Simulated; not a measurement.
## YbS under changes of volume

One of the cells (22.870 Å³/atom); the others are scaled copies at fixed shape and fractional positions:

```xyz
2
Lattice="0.0000 2.8385 2.8385 2.8385 0.0000 2.8385 2.8385 2.8385 0.0000" Properties=species:S:1:pos:R:3 pbc="T T T"
Yb    2.8385    2.8385    2.8385
S     0.0000    0.0000    0.0000
```

```yaml
Program: an electronic-structure code
Functional: r2SCAN
Potentials_or_basis: built-in PAW
Cutoff: "500 eV (not typed: the program's choice for these potentials)"
k_mesh: 8 × 8 × 8
Occupations: fermi-dirac, width 0.05 eV
Spin: collinear spin, ferromagnetic start
Starting_moments: "[1.0, 0.0] μB"
```

```tsv
volume (Å³/atom)	energy over the lowest point (meV/atom)	pressure (GPa)
21.498	0.00	-0.1
21.955	2.27	-1.4
22.413	8.16	-2.6
22.870	?	?
23.327	29.36	-4.7
23.785	43.99	-5.5
24.242	60.92	-6.3
```

**Question.** What does the run at 22.870 Å³/atom give?

**Answer.** Energy over the lowest point 17.31 meV/atom; pressure -3.7 GPa.

Worked out: A Birch-Murnaghan fit of order 3 (a polynomial in V^(-2/3)) to the other rows has its minimum at 21.46 Å³/atom, just outside them, with B0 = V·E''(V) = 68 GPa and B' = 4.4. It gives 17.31 meV/atom at 22.870 Å³/atom, against the run's 17.31, and -dE/dV = -3.7 GPa, against -3.7.

Energies are extrapolated to zero smearing.

Caveats: the magnetic or orbital state may not be the lowest; without U or exact exchange the f levels are misplaced, which can close gaps and shift moments and volumes; the PAW data sets come from PBE, with cores solved anew for the run's functional, which leaves a small shift of forces and pressure; the starting moments weren't kept.

Time and hardware: 7 timed runs behind this (r2SCAN single point; inputs of 2 atoms) took 3.4 to 4.5 s of wall time each (median 4.1 s), on 2 threads of Intel Xeon 6975P-C (Granite Rapids). Launch command: `dft run input.yaml --threads 2 --pin off --max-ram 5632MiB --backend cpu --events-out ev --progress --plain --runs-dir out`. The hosts were shared, so the times are rough. The program was a development build.
